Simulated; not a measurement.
## Structure relaxation of LiNbF6

These are results of an electronic-structure code, DFT r2SCAN, scalar-relativistic, plane waves, PAW, not measurements.

The start is a database structure of LiNbF6, space group R-3 (No. 148).

The final relaxation ran on this input, with the default PAW datasets:

```yaml
crystal:
  lattice:
    - [2.5521973559, 1.4735118304, 4.5401735589]
    - [-2.5521973559, 1.4735118304, 4.5401735589]
    - [0.0, -2.9470236609, 4.5401735589]
  atoms:
    - { symbol: Li, position: [0.5, 0.5, 0.5] }
    - { symbol: Nb, position: [0.0, 0.0, 0.0] }
    - { symbol: F, position: [0.6410716494, 0.2443293589, 0.8718647353] }
    - { symbol: F, position: [0.2443293589, 0.8718647353, 0.6410716494] }
    - { symbol: F, position: [0.8718647353, 0.6410716494, 0.2443293589] }
    - { symbol: F, position: [0.3589283506, 0.7556706411, 0.1281352647] }
    - { symbol: F, position: [0.7556706411, 0.1281352647, 0.3589283506] }
    - { symbol: F, position: [0.1281352647, 0.3589283506, 0.7556706411] }
basis:
  ecutwfc: 500
kpoints:
  mp_grid: { grid: [6, 6, 6] }
hamiltonian:
  xc: r2scan
scf:
  occupations: { method: gaussian, width: 0.02 }
output:
  forces: true
  stress: true
  eigenvalues: true
relax:
  adjacent_minimum: "off"
  f_tol: 0.01
  max_steps: 80
  cell: { stress_tol: 0.05 }
```

Launched as:

```bash
dft run input.yaml --threads 1 --pin off --max-ram 2560MiB --backend cpu --events-out ev --progress --plain --runs-dir out
```

The run took 2.8 min on 1 thread of Arm Neoverse V1, on a shared host, peak memory 0.73 GiB.

End of the output:

```
SCF converged after 6 iterations
Free energy (F): -9636.946374 eV
Harris-Foulkes:  -9636.946374 eV  (|F-HF|=2.18e-11)
Internal energy: -9636.946374 eV  (E = F + TS)
E sigma→0 (E₀):  -9636.946374 eV
Fermi energy:    2.445150 eV
--- Per-component energies (eV) ---
  E_band       = -713.119881
  E_kinetic    = 1659.290341
  E_local      = -5496.199104  (includes V_loc(G=0)·N_el)
  E_nonlocal   = 514.390633
  E_hartree    = 2012.875781
  E_xc         = -654.682533
  E_vxc        = -948.178028  (∫ρ·V_xc dr)
  E_paw        = -4326.859410  (= ΣΔE_a)
  E_vpaw       = -535.930789  (= ΣTr[D̂ρ^β])
  E_aug_tail   = 0.006136  (compensation charges beyond the density's cutoff)
  E_vtau       = 67.749230  (kinetic-family band-sum trace: ∫τ·v_τ [+ j·A + Jᵃ·Aᵃ] dr)
  E_ewald      = -3345.387436
  E_core_change = -0.380780  (= ΣΔE_core)
  E_smearing   =  0.000000  (= −TS)
  E_closure    = 0.000000  (closes the sum)
  Σ components = -9636.946374   (vs F -9636.946374, Δ=0.00e0)
--- Forces (eV/Å), atoms counted from 1 ---
  atom   1  Li     0.00000000     0.00000000     0.00000000
  atom   2  Nb     0.00000000     0.00000000     0.00000000
  atom   3  F      0.00212898    -0.00070979     0.00161453
  atom   4  F     -0.00167918    -0.00148886     0.00161453
  atom   5  F     -0.00044980     0.00219865     0.00161453
  atom   6  F     -0.00212898     0.00070979    -0.00161453
  atom   7  F      0.00167918     0.00148886    -0.00161453
  atom   8  F      0.00044980    -0.00219865    -0.00161453
  max |Σ_I F_I| component: 2.60e-18 eV/Å
--- Stress (GPa, compression-positive) ---
       -0.042436      -0.000002       0.000000
        0.000002      -0.042436       0.000000
        0.000000       0.000000      -0.031080
  P = ⅓ Tr σ = -0.0387 GPa (-0.387 kbar)
--- Relaxed structure (6 steps of the walk, 5 accepted, 1 SCFs on fresh bases) ---
  F+E_penalty+E_count = -9636.94637392 eV   max|allowed force component| = 2.199e-3 eV/Å   (the final SCF, on the basis selected at the relaxed cell)
  cell:  # Å, volume = 106.9578 Å³
    - [2.609155, 1.506396, 4.535467]
    - [-2.609155, 1.506396, 4.535467]
    - [0.000000, -3.012793, 4.535467]
  atoms:
    - { symbol: Li, position: [0.5, 0.5, 0.500000] }
    - { symbol: Nb, position: [0.000000, 0.000000, 0.000000] }
    - { symbol: F, position: [0.657378, 0.243339, 0.856730] }
    - { symbol: F, position: [0.243339, 0.856730, 0.657378] }
    - { symbol: F, position: [0.856730, 0.657378, 0.243339] }
    - { symbol: F, position: [0.342622, 0.756661, 0.143270] }
    - { symbol: F, position: [0.756661, 0.143270, 0.342622] }
    - { symbol: F, position: [0.143270, 0.342622, 0.756661] }
```

Absolute energies hang on the potentials; compare differences alone.

The result has space group R-3 (No. 148). Li has 6 F at 2.01 Å; around Nb lie 6 F at 1.90 Å; F has 1 Nb at 1.90 Å and 1 Li at 2.01 Å.

Against the elements it lies at -3.381 eV/atom. The zero of energy is the elements' standard structures at the same level (F₂ as a molecule); no fitted shifts are applied.

Symmetry constrained the relaxation, so the result can be a saddle point.